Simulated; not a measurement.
# MnSO4: the cost of one run

Method: DFT, PAW plane waves, pbe.

### 1 The system as given

The structure is orthorhombic, space group Cmcm (No. 63). The conventional cell has a = 5.267 Å, b = 8.046 Å, c = 6.848 Å, α = 90.00°, β = 90.00°, γ = 90.00°. Mn (site symmetry 2/m) has 6 O at 2.05 to 2.17 Å as nearest neighbours. S (site symmetry m2m) has 4 O at 1.54 to 1.63 Å as nearest neighbours. O (site symmetry m) is surrounded by 1 S at 1.54 Å and 1 Mn at 2.05 Å. Around O (site symmetry m) lie 1 S at 1.63 Å and 2 Mn at 2.17 Å.

Coordinates:

```
CELL_PARAMETERS angstrom
2.63350 -4.02300 0.00000
2.63350 4.02300 0.00000
0.00000 0.00000 6.84800
ATOMIC_POSITIONS crystal
Mn 0.00000 0.00000 0.00000
Mn 0.00000 0.00000 0.50000
S 0.65000 0.35000 0.25000
S 0.35000 0.65000 0.75000
O 0.75000 0.25000 0.05800
O 0.25000 0.75000 0.55800
O 0.25000 0.75000 0.94200
O 0.75000 0.25000 0.44200
O 0.78100 0.71900 0.25000
O 0.21900 0.28100 0.75000
O 0.71900 0.78100 0.75000
O 0.28100 0.21900 0.25000
```

### 2 A run

input.yaml

```yaml
crystal:
  lattice:
    - [2.6335, -4.023, 0.0]
    - [2.6335, 4.023, 0.0]
    - [0.0, 0.0, 6.848]
  atoms:
    - { symbol: Mn, position: [0.0, 0.0, 0.0], spin: 4.5 }
    - { symbol: Mn, position: [0.0, 0.0, 0.5], spin: 4.5 }
    - { symbol: S, position: [0.65, 0.35, 0.25] }
    - { symbol: S, position: [0.35, 0.65, 0.75] }
    - { symbol: O, position: [0.75, 0.25, 0.058] }
    - { symbol: O, position: [0.25, 0.75, 0.558] }
    - { symbol: O, position: [0.25, 0.75, 0.942] }
    - { symbol: O, position: [0.75, 0.25, 0.442] }
    - { symbol: O, position: [0.781, 0.719, 0.25] }
    - { symbol: O, position: [0.219, 0.281, 0.75] }
    - { symbol: O, position: [0.719, 0.781, 0.75] }
    - { symbol: O, position: [0.281, 0.219, 0.25] }
  symmetry: { tolerance: 0.0003 }
hamiltonian:
  xc: pbe
  pseudopotentials: { kind: paw, paw: { folder: soft_1 } }
basis:
  ecutwfc: 420
magnetization:
  spin_polarized: true
scf:
  occupations: { method: fermi_dirac, width: 0.05 }
kpoints:
  mp_grid: { grid: [5, 5, 3], shift: [0, 0, 0] }
output:
  forces: true
  stress: true
  eigenvalues: true
  write_density: true
  write_potential: true
  elf: true
  volumetric_format: npy
```

Command:

```bash
> dft run input.yaml --threads 4 --pin off --max-ram 10240MiB --backend cpu --events-out ev --progress --plain --runs-dir out
```

**Question.** How long does this run take on 4 threads of Intel Xeon Platinum 8375C at 2.90GHz (Ice Lake), shared host, and how much memory does it need?

About 8 s, with a peak of 0.73 GiB.
